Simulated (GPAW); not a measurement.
Runs of GPAW 26.7.0 on Mn3Si. Symmetry: Fm-3m, No. 225, cubic system. Conventional cell: a = 5.722 Å, b = 5.722 Å, c = 5.722 Å, α = 90.00°, β = 90.00°, γ = 90.00°. Mn (site symmetry -43m) has 4 Mn at 2.48 Å and 4 Si at 2.48 Å as nearest neighbours. Mn (site symmetry m-3m) is surrounded by 8 Mn at 2.48 Å. Around Si (site symmetry m-3m) lie 8 Mn at 2.48 Å. 

| task | level | potentials or basis | cell | k mesh | optimizer | fmax | max steps | convergence | band path | gap on the mesh (eV) | pressure (GPa) | moment (μB) | relaxed volume (Å³/atom) |
| --- | --- | --- | --- | --- | --- | --- | --- | --- | --- | --- | --- | --- | --- |
| relaxation of cell and atoms | PBEsol+D3(BJ)+ATM | PAW data sets generated in the run's folder for this functional, pw | relaxed | 6 × 6 × 6 | BFGS | 0.02 eV/Å | 60 | density=1e-05 forces=0.0001 | - | none | -0.3 | 1.09 | 10.68 |
| relaxation of cell and atoms | PBEsol+D3 | PAW data sets generated in the run's folder for this functional, pw | relaxed | 6 × 6 × 6 | BFGS | 0.02 eV/Å | 60 | density=1e-05 forces=0.0001 | - | none | -0.3 | 1.09 | 10.67 |
| single point | PBEsol | PAW data sets generated in the run's folder for this functional, pw | as given | 8 × 8 × 8 | - | - | - | - | - | none | -14.3 | 1.01 | - |
| band structure | PBEsol | PAW data sets generated in the run's folder for this functional, pw | as given | 7 × 7 × 7 | - | - | - | - | GXWKGLUWLK,UX | - | -14.4 | (b) | - |
| relaxation of cell and atoms | PBEsol | PAW data sets generated in the run's folder for this functional, pw | relaxed | 6 × 6 × 6 | BFGS | 0.02 eV/Å | 60 | density=1e-05 forces=0.0001 | - | none | -0.1 | 1.07 | (a) |
| band structure | LDA | the program's PAW data sets (release 1.2.1) made for this functional, pw | as given | 7 × 7 × 7 | - | - | - | - | GXWKGLUWLK,UX | - | -22.9 | 1.06 | - |
| relaxation of cell and atoms | PBEsol+D3(BJ) | PAW data sets generated in the run's folder for this functional, pw | relaxed | 6 × 6 × 6 | BFGS | 0.02 eV/Å | 60 | density=1e-05 forces=0.0001 | - | none | 0.0 | 1.09 | 10.61 |

Alike in all rows: spin collinear, ferromagnetic start; cutoff (eV) 600; smearing fermi-dirac 0.05 eV.

Q: Fill in the values left out.

A: (a) 10.88; (b) 1.02.

Caveats: each step starts from the last one's moments, so a moment once lost doesn't come back (some runs); the real-space grid changes only in steps as the cell moves (some runs); pairwise dispersion overbinds metals, which lowers pressure and volume (some runs).

A k mesh can miss the band edges.

A gap of «none» marks a metal or a gap under the smearing width.

Not every run made on this cell is shown here.

Timing: 7 timed runs behind this (inputs of 4 atoms) took 4 to 11 min of wall time each (median 10 min), on one thread of Arm Neoverse V1 or Arm Neoverse V2. Among them: PBEsol single point, 4 min; LDA band structure, 4.9 min; PBEsol band structure, 5.2 min; PBEsol cell relaxation, 10 min; PBEsol+D3 cell relaxation, 11 min; PBEsol+D3(BJ) cell relaxation, 11 min. Each time covers all that its run computed. The hosts were shared, so the times are rough.
